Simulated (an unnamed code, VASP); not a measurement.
**Two plane-wave programs on MgTe**

```xyz
2
Lattice="0.0000 2.9921 2.9921 2.9921 0.0000 2.9921 2.9921 2.9921 0.0000" Properties=species:S:1:pos:R:3 pbc="T T T"
Te    2.9921    2.9921    2.9921
Mg    0.0000    0.0000    0.0000
```

Change from the starting cell: volume scaled by 1.02.

Alike in both runs: task single point; functional PBE; k mesh 8 × 8 × 8; occupations fermi-dirac, width 0.05 eV; no spin polarisation.

|  | VASP | unnamed code |
| --- | --- | --- |
| version | VASP 6.6.1 | unnamed code |
| potentials or method | VASP PAW PBE potentials, release 64 (Te, Mg) | unnamed-code PAW |
| plane-wave cutoff (eV) | 520 | 420 |
| valence electrons in the cell | 8 | 26 |

The unnamed code gave:

| Property | Result |
| --- | --- |
| gap on the k mesh at the Fermi level (eV) | 0.45 |
| least direct gap on the mesh (eV) | 2.08 |
| pressure (GPa) | -0.2 |

Question: Estimate VASP's values.

Answer: gap on the k mesh at the Fermi level (eV): 0.42; least direct gap on the mesh (eV): 2.06; pressure (GPa): -0.3.

The two sets of potentials don't hold the same shells in valence.

Caveats: spin-orbit coupling is left out, which moves the levels of the heavy elements. A k mesh can miss the band edges.

Time and hardware:

- unnamed code: 0.92 s of wall time on 2 threads of an AMD EPYC 7R43 (Zen 3), started by `dft run input.yaml --threads 2 --pin off --max-ram 5120MiB --backend cpu --events-out ev --progress --plain --runs-dir out`.

Each run was timed once on a host shared with other jobs, which can slow it. A run may also have computed things that aren't shown. The unnamed code was a development build.
